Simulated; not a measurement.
**17O nuclear quadrupole resonance in SiO₂**

Cell: a measured structure from the Crystallography Open Database (COD), ions relaxed with PBE at fixed cell.

Space group P3_221 (No. 154); a = 4.9164, c = 5.4084 Å, γ = 120.00°.

```
site  Wyckoff  site symmetry       x       y       z
  Si       3a            .2.  0.4659  0.0000  0.6667
   O       6c              1  0.4102  0.2742  0.7794
```

One atom of each set is listed.

Computed with an electronic-structure code: DFT, PBE, plane waves and PAW, scalar-relativistic, 420 eV cutoff, Γ-centred 7×7×6 k-points, Fermi–Dirac smearing 0.02 eV.

17O: I = 5/2, Q = -25.58 mb (year-2017 value). Static lattice, zero field.

(1) Predict the zero-field 17O lines of each site.

Results:

(1) For I = 5/2 and η = 0 the lines are 3|C_Q|/20 and twice that; η pulls their ratio below 2.

```
site  atoms  V_zz (10²¹ V/m²)  C_Q (MHz)     η  line frequencies (MHz)
   O      6              9.35      -5.78  0.25             0.924, 1.71
```

At O V_zz runs parallel to the line that joins its two neighbours (within 1°).

Run time: the run behind this (9 atoms in its input) took 16 s of wall time on 4 threads of Intel Xeon Platinum 8259CL (Skylake/Cascade Lake), with a peak memory of 0.56 GiB. The host was shared, so the time is rough. The program was a development build.
